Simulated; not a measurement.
The cell comes from COD entry 1509387, which wasn't checked; take it as a given geometry.

An input for AgI and the output that it gave: DFT, LDA, PAW with the program's default frozen-core files, scalar-relativistic.

Command: `dft run input.yaml --threads 1 --pin off --max-ram 4096MiB --backend cpu --events-out ev --progress --plain --runs-dir out` The run took 53 s on 1 thread of Intel(R) Xeon(R) Platinum 8259CL CPU @ 2.50GHz (Skylake/Cascade Lake), with other jobs on the host, peak memory 0.65 GiB.

```yaml
crystal:
  lattice:
    - [4.58, 0.0, 0.0]
    - [0.0, 4.58, 0.0]
    - [0.0, 0.0, 6.0]
  atoms:
    - { symbol: Ag, position: [0.0, 0.0, 0.0] }
    - { symbol: Ag, position: [0.5, 0.5, 0.0] }
    - { symbol: I, position: [0.5, 0.0, 0.3] }
    - { symbol: I, position: [0.0, 0.5, 0.7] }
kpoints:
  mp_grid: { grid: [6, 6, 5] }
  band_path:
    path:
      - [0.0, 0.0, 0.0]
      - [0.0, 0.5, 0.0]
      - [0.5, 0.5, 0.0]
      - [0.0, 0.0, 0.0]
      - [0.0, 0.0, 0.5]
      - [0.0, 0.5, 0.5]
      - [0.5, 0.5, 0.5]
      - [0.0, 0.0, 0.5]
      - [0.0, 0.5, 0.0]
    npoints: 14
scf:
  occupations: { method: fermi_dirac, width: 0.02 }
hamiltonian:
  xc: lda
  pseudopotentials: { kind: paw }
output:
  forces: true
  stress: true
  eigenvalues: true
  efg: { contact_densities: true }
  populations: true
  bader: true
  dos: { projected: true, de: 0.2, e_range: [-14, 8] }
  write_density: true
  write_potential: true
  elf: true
  volumetric_format: npy
```

The log:

```
Ag, I: output.efg is read without spin–orbit coupling, which moves field gradients at and beside such atoms by some per cent and up to a factor of two; PAW files take it under magnetization.noncollinear and magnetization.spin_orbit
Engine: dft
Pseudopotentials: kind: paw
Pseudopotential: Ag, paw, valence charge 19, recommended cutoff 420 eV (normal)
Pseudopotential: I, paw, valence charge 17, recommended cutoff 420 eV (normal)
Functional definition: SPW92
  exchange = slater_x
  correlation = pw_c
Crystal: 4 atoms, lattice volume = 125.858 Å³
Basis set: ecut = 420 eV, 2469 PW (Γ)
Bands: 44, of which v1, the nominal top of the filled ones, is band 36 counted from 1 (35 counted from 0)
Symmetry: 16 space group operations
Space group: P4/nmm (ITA 129), of the structure as read, at distance tolerance 5.0e-5 Å
k-points: 30 of 180
Non-local potential: Ag, projectors of the file, l = 0: 3, l = 1: 2, l = 2: 2, l = 3: 1
Non-local potential: I, projectors of the file, l = 0: 2, l = 1: 2, l = 2: 2, l = 3: 2
PAW form: soft (Blöchl's): semilocal exchange-correlation on the pseudo side does not see the compensation charge
PAW frozen core: Ag, regenerated for the run's functional, and the local potential with it (the file was generated under x = pbe(κ = 0.804, μ = 0.2195149727645171), c = pbe(β = 0.06672455060314922))
PAW frozen core: I, regenerated for the run's functional, and the local potential with it (the file was generated under x = pbe(κ = 0.804, μ = 0.2195149727645171), c = pbe(β = 0.06672455060314922))
PAW one-centre angular grid: Ag, 590 points (default); XC on 64 Gauss nodes
PAW one-centre angular grid: I, 590 points (default); XC on 64 Gauss nodes
Initial density: superposition of atomic densities (neutral atoms: chi_scale 0, normalization atom), corrected by the library's trained network
Initial wavefunctions: pseudopotential atomic-orbital guess
Functional: x = slater, c = lda
SCF iter   1: F=—  HF=-29628.455827 eV  |F-HF|=—  |Δ(HF+E_count)|=         —  Δρ=7.37e-3  dr2=5.38e-2  ethr=1.77e-3  ⟨swp⟩=8.0  Hψ=5727  notcnv=0  defer=2
preconditioner: auto → Resta (q_TF=auto, 2.486 Å⁻¹)  ε∞=5.3  [insulator: Δε(μ)=1.002 eV  Ē_g=9.525 eV  σ=0.020 eV  W_gap=1.00  n_scr=28 (ndim 8)  ℏωp=19.9 eV  f_vac=0.142  D(μ)=0.00/eV (n_scr^D=0)  ε∞_Penn≈5.3]
SCF iter   2: F=—  HF=-29628.441337 eV  |F-HF|=—  |Δ(HF+E_count)|=   1.45e-2  Δρ=2.81e-3  dr2=7.42e-3  ethr=7.47e-5  ⟨swp⟩=2.1  Hψ=2190  notcnv=0  defer=84
SCF iter   3: F=—  HF=-29628.439755 eV  |F-HF|=—  |Δ(HF+E_count)|=   1.58e-3  Δρ=1.19e-3  dr2=1.48e-3  ethr=1.03e-5  ⟨swp⟩=2.0  Hψ=1413  notcnv=0  defer=84
SCF iter   4: F=—  HF=-29628.439521 eV  |F-HF|=—  |Δ(HF+E_count)|=   2.34e-4  Δρ=2.07e-4  dr2=7.48e-5  ethr=2.05e-6  ⟨swp⟩=2.0  Hψ=1684  notcnv=0  defer=84
SCF iter   5: F=—  HF=-29628.439546 eV  |F-HF|=—  |Δ(HF+E_count)|=   2.52e-5  Δρ=6.20e-5  dr2=8.98e-6  ethr=1.04e-7  ⟨swp⟩=1.5  Hψ=1325  notcnv=0  defer=84
SCF iter   6: F=—  HF=-29628.439549 eV  |F-HF|=—  |Δ(HF+E_count)|=   2.85e-6  Δρ=1.70e-5  dr2=5.88e-7  ethr=1.25e-8  ⟨swp⟩=2.2  Hψ=1721  notcnv=0  defer=84
SCF iter   7: F=-29628.439550 eV  HF=-29628.439550 eV  |F-HF|=9.58e-9  |Δ(HF+E_count)|=   3.28e-7  Δρ=4.65e-6  dr2=3.82e-8  ethr=1.39e-10  ⟨swp⟩=14.9  Hψ=9336  notcnv=0
SCF 1 converged in 7 iterations: F = -29628.439550 eV  dr2 = 3.82e-8
  greatest PAW one-centre occupation: 1.002 electrons in one spin orbital (limit 2), on the Ag atom at site 1 (counted from 0), in its partial waves of l = 0
NSCF: frozen V_eff on 113 k-points
SCF converged after 7 iterations
Free energy (F): -29628.439550 eV
Harris-Foulkes:  -29628.439550 eV  (|F-HF|=9.58e-9)
Internal energy: -29628.439550 eV  (E = F + TS)
E sigma→0 (E₀):  -29628.439550 eV
Fermi energy:    8.030494 eV
--- Per-component energies (eV) ---
  E_band       = -1505.848960
  E_kinetic    = 1433.662984
  E_local      = -10892.719680  (includes V_loc(G=0)·N_el)
  E_nonlocal   = 6.033435
  E_hartree    = 5170.144668
  E_xc         = -618.259437
  E_vxc        = -721.704700  (∫ρ·V_xc dr)
  E_paw        = -16864.319696  (= ΣΔE_a)
  E_vpaw       = -1671.410111  (= ΣTr[D̂ρ^β])
  E_aug_tail   = 0.000665  (compensation charges beyond the density's cutoff)
  E_ewald      = -7865.994535
  E_core_change = 3.012045  (= ΣΔE_core)
  E_smearing   = -0.000000  (= −TS)
  E_closure    = -0.000000  (closes the sum)
  Σ components = -29628.439550   (vs F -29628.439550, Δ=0.00e0)
--- Forces (eV/Å), atoms counted from 1 ---
  atom   1  Ag     0.00000000     0.00000000     0.00000000
  atom   2  Ag     0.00000000     0.00000000     0.00000000
  atom   3  I      0.00000000     0.00000000    -0.67859005
  atom   4  I      0.00000000     0.00000000     0.67859005
  max |Σ_I F_I| component: 1.11e-16 eV/Å
--- Stress (GPa, compression-positive) ---
       -4.281426       0.000000       0.000000
        0.000000      -4.281426       0.000000
        0.000000       0.000000      -3.540227
  P = ⅓ Tr σ = -4.0344 GPa (-40.344 kbar)
--- PAW observables at the nuclei: V_zz in 10²¹ V/m², potentials from the cell's mean, atoms counted from 1 ---
  atom   1  Ag V_zz =    -0.602666   η = 0.0000   by run symmetry: allowed
            electrostatic potential = -7474.684345 V   contact ρ = 944507.805149 e/Å³
  atom   2  Ag V_zz =    -0.602666   η = 0.0000   by run symmetry: allowed
            electrostatic potential = -7474.684345 V   contact ρ = 944507.805149 e/Å³
  atom   3  I  V_zz =   +11.065844   η = 0.0000   by run symmetry: allowed
            electrostatic potential = -8888.467117 V   contact ρ = 1597666.666126 e/Å³
  atom   4  I  V_zz =   +11.065844   η = 0.0000   by run symmetry: allowed
            electrostatic potential = -8888.467117 V   contact ρ = 1597666.666126 e/Å³
--- Band table (eV; the first three rows and the last of 30) ---
  k-point 0: bands = ["-82.9871", "-82.9851", "-46.5779", "-46.5779", "-46.5580", "-46.5580", "-46.5531", "-46.5496", "-37.1649", "-37.1646", "-37.1576", "-37.1576", "-37.1569", "-37.1569", "-37.1292", "-37.1287", "-37.1275", "-37.1268", "-5.3470", "-4.7185", "2.7248", "3.3229", "3.3704", "3.3704", "3.5570", "4.0321", "4.0321", "4.5772", "4.8121", "4.8192", "5.2352", "5.5927", "5.5927", "6.7088", "7.4900", "7.4900", "8.5568", "10.7083", "11.4622", "12.6655", "12.6655", "13.6437", "16.2142", "16.6102"]
  k-point 1: bands = ["-82.9871", "-82.9851", "-46.5779", "-46.5779", "-46.5580", "-46.5580", "-46.5531", "-46.5496", "-37.1649", "-37.1646", "-37.1576", "-37.1576", "-37.1569", "-37.1569", "-37.1291", "-37.1287", "-37.1275", "-37.1268", "-5.2978", "-4.7739", "2.7540", "3.2561", "3.3092", "3.3092", "3.5572", "4.0858", "4.0858", "4.5861", "4.8121", "4.8134", "5.2352", "5.7301", "5.7301", "6.5237", "7.2938", "7.2938", "9.1358", "10.8160", "11.5491", "12.8452", "12.8452", "13.0050", "15.6155", "16.9954"]
  k-point 2: bands = ["-82.9871", "-82.9851", "-46.5779", "-46.5779", "-46.5580", "-46.5580", "-46.5531", "-46.5496", "-37.1649", "-37.1646", "-37.1576", "-37.1576", "-37.1568", "-37.1568", "-37.1290", "-37.1288", "-37.1274", "-37.1268", "-5.1818", "-4.9000", "2.8459", "3.1045", "3.2286", "3.2286", "3.5576", "4.1506", "4.1506", "4.6005", "4.7844", "4.8120", "5.2352", "6.0708", "6.0708", "6.3649", "6.8671", "6.8671", "10.2684", "11.0998", "11.4739", "12.1784", "13.1967", "13.1967", "14.3594", "16.0551"]
  k-point 29: bands = ["-82.9861", "-82.9861", "-46.5797", "-46.5797", "-46.5564", "-46.5564", "-46.5513", "-46.5513", "-37.1647", "-37.1647", "-37.1577", "-37.1577", "-37.1570", "-37.1570", "-37.1287", "-37.1287", "-37.1272", "-37.1272", "-4.8367", "-4.8367", "3.1139", "3.1139", "3.7587", "3.7587", "3.8527", "3.8527", "4.1090", "4.1090", "4.6199", "4.6199", "5.0068", "5.0068", "5.1949", "5.1949", "5.8527", "5.8527", "11.7534", "11.7534", "12.1840", "12.1840", "14.9774", "14.9774", "15.0979", "15.0979"]
--- Löwdin populations: 4 sites ---
  site symbol       q [e]
     0     Ag     18.5696
     1     Ag     18.5696
     2      I     17.2847
     3      I     17.2847
  spilling = 0.004048 (of n_electrons = 72.000000)
--- Bader charges: 4 sites ---
  site symbol  charge [e]  shift [e]
     0     Ag      0.2206     0.0001
     1     Ag      0.2206     0.0001
     2      I     -0.2206     0.0001
     3      I     -0.2206     0.0001
  estimated error of the sums over rays = 2.3e-4 e
```
